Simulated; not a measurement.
## Structure relaxation of Li13Si4

The calculation used DFT PBE, scalar-relativistic, plane waves, PAW.

The start is a database structure of Li13Si4, space group Pbam (No. 55).

Input of the last, converged step (default PAW datasets):

```yaml
crystal:
  lattice:
    - [7.90356186, 0.0, 0.0]
    - [0.0, 15.00943456, 0.0]
    - [0.0, 0.0, 4.41386677]
  atoms:
    - { symbol: Li, position: [0.76793958, 0.15521194, 0.0] }
    - { symbol: Li, position: [0.34708277, 0.52503682, 0.0] }
    - { symbol: Li, position: [0.15291723, 0.02503682, 0.0] }
    - { symbol: Li, position: [0.75730703, 0.40434278, 0.5] }
    - { symbol: Li, position: [0.23206042, 0.84478806, 0.0] }
    - { symbol: Li, position: [0.40627359, 0.6935714, 0.0] }
    - { symbol: Li, position: [0.90627359, 0.8064286, 0.0] }
    - { symbol: Li, position: [0.5915842, 0.74461689, 0.5] }
    - { symbol: Li, position: [0.90652597, 0.60672914, 0.5] }
    - { symbol: Li, position: [0.73206042, 0.65521194, 0.0] }
    - { symbol: Li, position: [0.24269297, 0.59565722, 0.5] }
    - { symbol: Li, position: [0.25730703, 0.09565722, 0.5] }
    - { symbol: Li, position: [0.09347403, 0.39327086, 0.5] }
    - { symbol: Li, position: [0.74269297, 0.90434278, 0.5] }
    - { symbol: Li, position: [0.0915842, 0.75538311, 0.5] }
    - { symbol: Li, position: [0.26793958, 0.34478806, 0.0] }
    - { symbol: Li, position: [0.4084158, 0.25538311, 0.5] }
    - { symbol: Li, position: [0.0, 0.5, 0.0] }
    - { symbol: Li, position: [0.09372641, 0.1935714, 0.0] }
    - { symbol: Li, position: [0.40652597, 0.89327086, 0.5] }
    - { symbol: Li, position: [0.65291723, 0.47496318, 0.0] }
    - { symbol: Li, position: [0.84708277, 0.97496318, 0.0] }
    - { symbol: Li, position: [0.9084158, 0.24461689, 0.5] }
    - { symbol: Li, position: [0.5, 0.0, 0.0] }
    - { symbol: Li, position: [0.59347403, 0.10672914, 0.5] }
    - { symbol: Li, position: [0.59372641, 0.3064286, 0.0] }
    - { symbol: Si, position: [0.92721748, 0.06868355, 0.5] }
    - { symbol: Si, position: [0.5838491, 0.83974371, 0.0] }
    - { symbol: Si, position: [0.4161509, 0.16025629, 0.0] }
    - { symbol: Si, position: [0.57278252, 0.56868355, 0.5] }
    - { symbol: Si, position: [0.0838491, 0.66025629, 0.0] }
    - { symbol: Si, position: [0.42721748, 0.43131645, 0.5] }
    - { symbol: Si, position: [0.07278252, 0.93131645, 0.5] }
    - { symbol: Si, position: [0.9161509, 0.33974371, 0.0] }
basis:
  ecutwfc: 420
kpoints:
  mp_grid: { grid: [6, 4, 8] }
hamiltonian:
  xc: pbe
scf:
  occupations: { method: gaussian, width: 0.1 }
output:
  forces: true
  stress: true
  eigenvalues: true
relax:
  adjacent_minimum: "off"
  f_tol: 0.01
  max_steps: 80
  cell: { stress_tol: 0.05 }
```

Launched as:

```bash
dft run input.yaml --threads 1 --pin off --max-ram 2560MiB --backend cpu --events-out ev --progress --plain --runs-dir out
```

It took 28 min on 1 thread of Arm Neoverse V1, with other jobs on the host, peak memory 2.1 GiB.

The program printed at the end:

```
SCF converged after 4 iterations
Free energy (F): -10417.110314 eV
Harris-Foulkes:  -10417.110314 eV  (|F-HF|=4.73e-11)
Internal energy: -10417.089286 eV  (E = F + TS)
E sigma→0 (E₀):  -10417.099800 eV
Entropy (-TS):   -0.021028 eV (-0.618 meV/atom)
Fermi energy:    3.307049 eV
--- Per-component energies (eV) ---
  E_band       = -2202.836370
  E_kinetic    = 887.880693
  E_local      = -3323.427652  (includes V_loc(G=0)·N_el)
  E_nonlocal   = -656.977159
  E_hartree    = 984.543589
  E_xc         = -717.527207
  E_vxc        = -730.014378  (∫ρ·V_xc dr)
  E_paw        = -4648.428973  (= ΣΔE_a)
  E_vpaw       = -349.385517  (= ΣTr[D̂ρ^β])
  E_aug_tail   = 0.000437  (compensation charges beyond the density's cutoff)
  E_ewald      = -2943.153015
  E_smearing   = -0.021028  (= −TS)
  E_closure    = 0.000000  (closes the sum)
  Σ components = -10417.110314   (vs F -10417.110314, Δ=0.00e0)
--- Forces (eV/Å), atoms counted from 1 ---
  atom   1  Li    -0.00141414    -0.00073506     0.00000000
  atom   2  Li    -0.00212231     0.00157614     0.00000000
  atom   3  Li     0.00212231     0.00157614     0.00000000
  atom   4  Li    -0.00040913     0.00121020     0.00000000
  atom   5  Li     0.00141414     0.00073506     0.00000000
  atom   6  Li    -0.00161797     0.00031549     0.00000000
  atom   7  Li    -0.00161797    -0.00031549     0.00000000
  atom   8  Li     0.00085178    -0.00016166     0.00000000
  atom   9  Li    -0.00101437    -0.00081910     0.00000000
  atom  10  Li     0.00141414    -0.00073506     0.00000000
  atom  11  Li     0.00040913    -0.00121020     0.00000000
  atom  12  Li    -0.00040913    -0.00121020     0.00000000
  atom  13  Li     0.00101437     0.00081910     0.00000000
  atom  14  Li     0.00040913     0.00121020     0.00000000
  atom  15  Li     0.00085178     0.00016166     0.00000000
  atom  16  Li    -0.00141414     0.00073506     0.00000000
  atom  17  Li    -0.00085178     0.00016166     0.00000000
  atom  18  Li     0.00000000     0.00000000     0.00000000
  atom  19  Li     0.00161797     0.00031549     0.00000000
  atom  20  Li    -0.00101437     0.00081910     0.00000000
  atom  21  Li     0.00212231    -0.00157614     0.00000000
  atom  22  Li    -0.00212231    -0.00157614     0.00000000
  atom  23  Li    -0.00085178    -0.00016166     0.00000000
  atom  24  Li     0.00000000     0.00000000     0.00000000
  atom  25  Li     0.00101437    -0.00081910     0.00000000
  atom  26  Li     0.00161797    -0.00031549     0.00000000
  atom  27  Si     0.00311783    -0.00892588     0.00000000
  atom  28  Si    -0.00003424    -0.00027083     0.00000000
  atom  29  Si     0.00003424     0.00027083     0.00000000
  atom  30  Si    -0.00311783    -0.00892588     0.00000000
  atom  31  Si    -0.00003424     0.00027083     0.00000000
  atom  32  Si     0.00311783     0.00892588     0.00000000
  atom  33  Si    -0.00311783     0.00892588     0.00000000
  atom  34  Si     0.00003424    -0.00027083     0.00000000
  max |Σ_I F_I| component: 8.13e-19 eV/Å
--- Stress (GPa, compression-positive) ---
        0.001123       0.000000       0.000000
        0.000000      -0.007720       0.000000
        0.000000       0.000000       0.002429
  P = ⅓ Tr σ = -0.0014 GPa (-0.014 kbar)
--- Relaxed structure (5 steps of the walk, 5 accepted, 1 SCFs on fresh bases) ---
  F+E_penalty+E_count = -10417.11031392 eV   max|allowed force component| = 8.926e-3 eV/Å   (the final SCF, on the basis selected at the relaxed cell)
  cell:  # Å, volume = 526.8117 Å³
    - [7.912751, 0.0, 0.0]
    - [0.0, 15.076140, 0.0]
    - [0.0, 0.0, 4.416088]
  atoms:
    - { symbol: Li, position: [0.770349, 0.152910, 0.0] }
    - { symbol: Li, position: [0.348065, 0.526616, 0.0] }
    - { symbol: Li, position: [0.151935, 0.026616, 0.0] }
    - { symbol: Li, position: [0.759149, 0.404860, 0.5] }
    - { symbol: Li, position: [0.229651, 0.847090, 0.0] }
    - { symbol: Li, position: [0.402843, 0.695470, 0.0] }
    - { symbol: Li, position: [0.902843, 0.804530, 0.0] }
    - { symbol: Li, position: [0.592042, 0.744704, 0.5] }
    - { symbol: Li, position: [0.904964, 0.606575, 0.5] }
    - { symbol: Li, position: [0.729651, 0.652910, 0.0] }
    - { symbol: Li, position: [0.240851, 0.595140, 0.5] }
    - { symbol: Li, position: [0.259149, 0.095140, 0.5] }
    - { symbol: Li, position: [0.095036, 0.393425, 0.5] }
    - { symbol: Li, position: [0.740851, 0.904860, 0.5] }
    - { symbol: Li, position: [0.092042, 0.755296, 0.5] }
    - { symbol: Li, position: [0.270349, 0.347090, 0.0] }
    - { symbol: Li, position: [0.407958, 0.255296, 0.5] }
    - { symbol: Li, position: [0.000000, 0.500000, 0.0] }
    - { symbol: Li, position: [0.097157, 0.195470, 0.0] }
    - { symbol: Li, position: [0.404964, 0.893425, 0.5] }
    - { symbol: Li, position: [0.651935, 0.473384, 0.0] }
    - { symbol: Li, position: [0.848065, 0.973384, 0.0] }
    - { symbol: Li, position: [0.907958, 0.244704, 0.5] }
    - { symbol: Li, position: [0.5, 0.000000, 0.0] }
    - { symbol: Li, position: [0.595036, 0.106575, 0.5] }
    - { symbol: Li, position: [0.597157, 0.304530, 0.0] }
    - { symbol: Si, position: [0.926795, 0.068799, 0.5] }
    - { symbol: Si, position: [0.582646, 0.839989, 0.0] }
    - { symbol: Si, position: [0.417354, 0.160011, 0.0] }
    - { symbol: Si, position: [0.573205, 0.568799, 0.5] }
    - { symbol: Si, position: [0.082646, 0.660011, 0.0] }
    - { symbol: Si, position: [0.426795, 0.431201, 0.5] }
    - { symbol: Si, position: [0.073205, 0.931201, 0.5] }
    - { symbol: Si, position: [0.917354, 0.339989, 0.0] }
```

Absolute energies hang on the potentials; compare differences alone.

The result has space group Pbam (No. 55). Around Li on Wyckoff site g (4 atoms of the primitive cell) lie 7 Li at 2.66–2.82 Å, 3 Si at 2.80–2.83 Å, 1 Si at 3.05 Å and 1 Li at 3.14 Å; Li on Wyckoff site g (4 atoms of the primitive cell) is coordinated by 4 Li at 2.53–2.58 Å, 2 Si at 2.71 Å, 2 Li at 2.78 Å and 3 Si at 2.91 Å; around Li on Wyckoff site h (4 atoms of the primitive cell) lie 4 Li at 2.58–2.69 Å, 4 Si at 2.66–2.88 Å, 2 Li at 2.97 Å and 3 Li at 3.25 Å (next Li at 3.58 Å); Li on Wyckoff site g (4 atoms of the primitive cell) is coordinated by 5 Li at 2.58–2.77 Å, 2 Si at 2.59–2.60 Å and 2 Li at 2.97 Å (next Si at 3.22 Å).

Against the elements it lies at -0.26 eV/atom. Formation energies are uncorrected and refer to the elements' standard structures at the same level.

The k mesh leaves about 4 meV/atom of noise in metals.

A structure relaxed within its symmetry needn't be a true minimum.